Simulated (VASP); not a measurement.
# CuO (Tenorite) (Cc) in VASP: notebook, part 2 of 2

VASP 6.6.1. The steps go on from the part before.

## 3. Phonons, PBE

POSCAR

```
CuO
1.0
    2.3446500000     -1.7134000000      0.0000000000
    2.3446500000      1.7134000000      0.0000000000
   -0.8605543552      0.0000000000      5.0594363927
Cu O
2 2
Direct
    0.4968000000      0.0032000000      0.5000000000
    0.0032000000      0.4968000000      0.0000000000
    0.4056000000      0.5714000000      0.7537000000
    0.5714000000      0.4056000000      0.2537000000
```

INCAR.step1

```
ALGO = Normal
EDIFF = 1E-8
EDIFFG = -0.002
ENCUT = 600
GGA = PE
IBRION = 2
ISIF = 3
ISMEAR = 0
LASPH = True
LCHARG = False
LREAL = False
LWAVE = False
NELM = 60
NSW = 40
PREC = Accurate
SIGMA = 0.02
```

INCAR.step2

```
ALGO = Normal
EDIFF = 1E-8
ENCUT = 600
GGA = PE
IBRION = 8
ISIF = 2
ISMEAR = 0
LASPH = True
LCHARG = False
LREAL = False
LWAVE = False
NELM = 60
NSW = 1
PREC = Accurate
SIGMA = 0.02
```

KPOINTS

```
k-points
0
Gamma
  7 7 4
```

Potentials or basis: VASP PAW PBE potentials, release 64 (Cu, O).

Started as:

```console
$ cat potpaw_PBE.64/Cu/POTCAR potpaw_PBE.64/O/POTCAR > POTCAR
$ cp INCAR.step1 INCAR
$ mpirun -np 1 vasp_std > vasp.out
$ cp CONTCAR POSCAR
$ cp INCAR.step2 INCAR
$ mpirun -np 1 vasp_std > vasp.out
```

OUTCAR:

```text
EDIFF = 1E-8
   ENCUT = 600
   GGA = PE
   IBRION = 8
   ISIF = 2
   ISMEAR = 0
   LASPH = True
   LREAL = False
   NELM = 60
   NSW = 1
   PREC = Accurate

 ion  position               nearest neighbor table
   1  0.494  0.994  0.502-   3 1.96   4 1.96   4 1.96   3 1.96
   2  0.994  0.494  0.002-   4 1.96   3 1.96   3 1.96   4 1.96
   3  0.493  0.495  0.752-   1 1.96   2 1.96   2 1.96   1 1.96
   4  0.495  0.493  0.252-   2 1.96   1 1.96   1 1.96   2 1.96

  LATTYP: Found a base centered monoclinic cell.
 ALAT       =     4.2725913122
 B/A-ratio  =     0.9487027286
 C/A-ratio  =     1.2101315063
 COS(beta)  =    -0.0038638714

[... 847 lines left out ...]
  1Y    -4.736831   -9.153996   -0.431783   -0.002837    0.443619   -0.002868    2.373876    4.353146    0.222371    2.365792    4.357231    0.212280
  1Z     0.446501   -0.431589  -15.010225   -0.275933    0.004585    3.753147   -0.086687    0.209813    5.632848   -0.083881    0.217192    5.624230
  2X     0.374768   -0.004953   -0.276291   -9.598052    4.736547    0.446805    4.615723   -2.367073   -0.098745    4.607561   -2.364521   -0.071769
  2Y     0.002837    0.443619    0.002868    4.736831   -9.153996    0.431783   -2.365792    4.357231   -0.212280   -2.373876    4.353146   -0.222371
  2Z    -0.275933   -0.004585    3.753147    0.446501    0.431589  -15.010225   -0.083881   -0.217192    5.624230   -0.086687   -0.209813    5.632848
  3X     4.624809    2.361806   -0.073047    4.624791   -2.379290   -0.074407   -7.291268    0.014967    0.443598   -1.958331    0.002517   -0.296143
  3Y     2.365774    4.350595    0.215782   -2.370936    4.351151   -0.214024    0.002325   -6.896508   -0.004635    0.002837   -1.805238    0.002877
  3Z    -0.085683    0.215507    5.604940   -0.088153   -0.217215    5.616524    0.472609   -0.000352  -12.988949   -0.298774    0.002060    1.767484
  4X     4.624791    2.379290   -0.074407    4.624809   -2.361806   -0.073047   -1.958331   -0.002517   -0.296143   -7.291268   -0.014967    0.443598
  4Y     2.370936    4.351151    0.214024   -2.365774    4.350595   -0.215782   -0.002837   -1.805238   -0.002877   -0.002325   -6.896508    0.004635
  4Z    -0.088153    0.217215    5.616524   -0.085683   -0.215507    5.604940   -0.298774   -0.002060    1.767484    0.472609    0.000352  -12.988949

 Eigenvectors and eigenvalues of the dynamical matrix
 ----------------------------------------------------

   1 f  =   15.044081 THz    94.524746 2PiTHz  501.816513 cm-1    62.217290 meV
             X         Y         Z           dx          dy          dz
      2.958020  1.013381  2.833862     0.000699    0.000571   -0.000033
      3.169437 -1.013381  0.257323    -0.000699    0.000571    0.000033
      1.787386  0.004176  4.038917     0.056158   -0.001091   -0.704872
      1.998803 -0.004176  1.462378    -0.056158   -0.001091    0.704872
[... 71 lines left out ...]
  12 f/i=    0.014102 THz     0.088604 2PiTHz    0.470382 cm-1     0.058320 meV
             X         Y         Z           dx          dy          dz
      2.958020  1.013381  2.833862     0.489286   -0.000509   -0.400056
      3.169437 -1.013381  0.257323     0.489286    0.000509   -0.400056
      1.787386  0.004176  4.038917     0.244990    0.000431   -0.201329
      1.998803 -0.004176  1.462378     0.244990   -0.000431   -0.201329

--------------------------------------------------------------------------------------------------------

 ELASTIC MODULI CONTR FROM IONIC RELAXATION (kBar)
 Direction    XX          YY          ZZ          XY          YZ          ZX
 --------------------------------------------------------------------------------
 XX         -11.2056      1.9966     12.7319      0.0000     -0.0000     73.0402
 YY           1.9966     -0.3750     -2.2497     -0.0000      0.0000    -12.8229
 ZZ          12.7319     -2.2497    -14.5373     -0.0000      0.0000    -83.4728
 XY           0.0000     -0.0000     -0.0000    -58.4978     17.4743     -0.0000
 YZ          -0.0000      0.0000      0.0000     17.4743   -330.2850     -0.0000
 ZX          73.0402    -12.8229    -83.4728     -0.0000     -0.0000   -479.7111
 --------------------------------------------------------------------------------
```

OUTCAR.step1:

```text
EDIFF = 1E-8
   EDIFFG = -0.002
   ENCUT = 600
   GGA = PE
   IBRION = 2
   ISIF = 3
   ISMEAR = 0
   LASPH = True
   LREAL = False
[... 997 lines left out ...]
  -------------------------------------------------------------------------------------
  Total       -0.0042825      0.0070277      0.0078614      0.0000000      0.0000000      0.0032878
  in kB       -0.1532516      0.2514881      0.2813239      0.0000000      0.0000000      0.1176559
  external PRESSURE =       0.1265201 kB  Pullay stress =       0.0000000 kB
[... 19 lines left out ...]
  FREE ENERGIE OF THE ION-ELECTRON SYSTEM (eV)
  ---------------------------------------------------
  free  energy   TOTEN  =       -19.7310341467 eV

  energy  without entropy=      -19.7306963072  energy(sigma->0) =      -19.73086523

 reached required accuracy - stopping structural energy minimisation
```

It took 15 min on 1 thread of Intel Xeon 6975P-C (Granite Rapids), shared host; peak memory 0.42 GiB.

Results:

| Quantity | Value |
| --- | --- |
| Relaxed volume | 11.19 Å³/atom |
| Relaxed cell | a = 2.945 Å, b = 2.945 Å, c = 5.170 Å, α = 90.16°, β = 90.16°, γ = 86.98° |
| Space group after relaxing (to 0.05 Å) | Cccm (No. 66) |
| Highest phonon frequency at Γ, LO-TO splitting left out | 502 cm⁻¹ |

The path:
```
step  energy change (eV)  largest force (eV/Å)  pressure (GPa)  volume (Å³)
   1              0.0000                0.7759            6.29        40.65
   2             -0.0673                0.3484           -3.43        43.04
   3             -0.0742                0.3319           -1.40        42.44
   4             -0.0931                0.2465            0.42        42.20
   5             -0.0983                0.2520            2.00        42.00
   6             -0.1133                0.2224            1.57        42.33
   7             -0.1472                0.1244            0.39        43.30
   8             -0.1608                0.1622           -1.69        45.15
   9             -0.1652                0.0886           -0.89        44.47
  10             -0.1889                0.0516           -0.73        44.63
  11             -0.2258                0.2068           -0.38        44.91
  12             -0.2305                0.3002           -0.30        44.98
  13             -0.2414                0.1394           -0.52        44.92
  14             -0.2425                0.0643           -0.49        44.93
  15             -0.2435                0.0373            0.57        44.60
  16             -0.2435                0.0403            0.44        44.63
  17             -0.2443                0.0287            0.01        44.72
  18             -0.2443                0.0303           -0.01        44.73
  19             -0.2449                0.0174           -0.10        44.76
  20             -0.2456                0.0542           -0.31        44.84
  21             -0.2460                0.0431           -0.09        44.79
  22             -0.2461                0.0316            0.16        44.73
  23             -0.2462                0.0296            0.21        44.72
  24             -0.2463                0.0188            0.06        44.76
  25             -0.2463                0.0187           -0.04        44.79
  26             -0.2463                0.0182           -0.04        44.79
  27             -0.2463                0.0126           -0.03        44.79
  28             -0.2464                0.0023           -0.04        44.79
  29             -0.2464                0.0013            0.03        44.77
  30             -0.2464                0.0013            0.01        44.77
```

Final structure:
```xyz
4
Lattice="2.1298 -2.0267 0.1665 2.1298 2.0267 0.1665 -0.4228 0.0000 5.1531" Properties=species:S:1:pos:R:3 pbc="T T T"
Cu    2.9580    1.0134    2.8339
Cu    3.1694   -1.0134    0.2573
O     1.7874    0.0042    4.0389
O     1.9988   -0.0042    1.4624
```

Phonon frequencies in cm⁻¹ (negative: imaginary):
| q point | frequencies |
| --- | --- |
| (0.000, 0.000, 0.000) | 0 0 0 170 171 284 294 299 445 457 489 502 |

Caveat: the run has no spin polarisation.

## 4. For comparison

An earlier run on the cell as given: functional PBEsol; potentials or basis VASP PAW PBE potentials, release 64 (Cu, O); cutoff 520 eV; k mesh 10 × 10 × 5; occupations fermi-dirac, width 0.05 eV; no spin polarisation.

- Pressure: -2.0 GPa
- Largest force: 0.756 eV/Å
- Band gap on the k mesh: none (metal or under the smearing width)

## 5. Overview

```tsv
task	level	cell	k mesh	cutoff (eV)	smearing	ladder	gap on the mesh (eV)	pressure (GPa)	largest force (eV/Å)
core levels	PBE	as given	10 × 10 × 5	520	gaussian 0.02 eV	-	none	6.3	0.79
phonons	PBE	relaxed	7 × 7 × 4	600	gaussian 0.02 eV	-	-	-	-
single point	PBEsol	as given	10 × 10 × 5	520	fermi-dirac 0.05 eV	free	none	-2.0	0.76
```

Alike in all rows: potentials or basis VASP PAW PBE potentials, release 64 (Cu, O); no spin polarisation.

Caveats: the run has no spin polarisation; semilocal functionals often make such compounds metallic where correlation or magnetic order opens a gap, which also shifts bond lengths (some runs); the PAW data sets were made with another functional, which shifts forces and pressure a little (some runs).

Absolute energies hang on the potentials; compare differences alone.
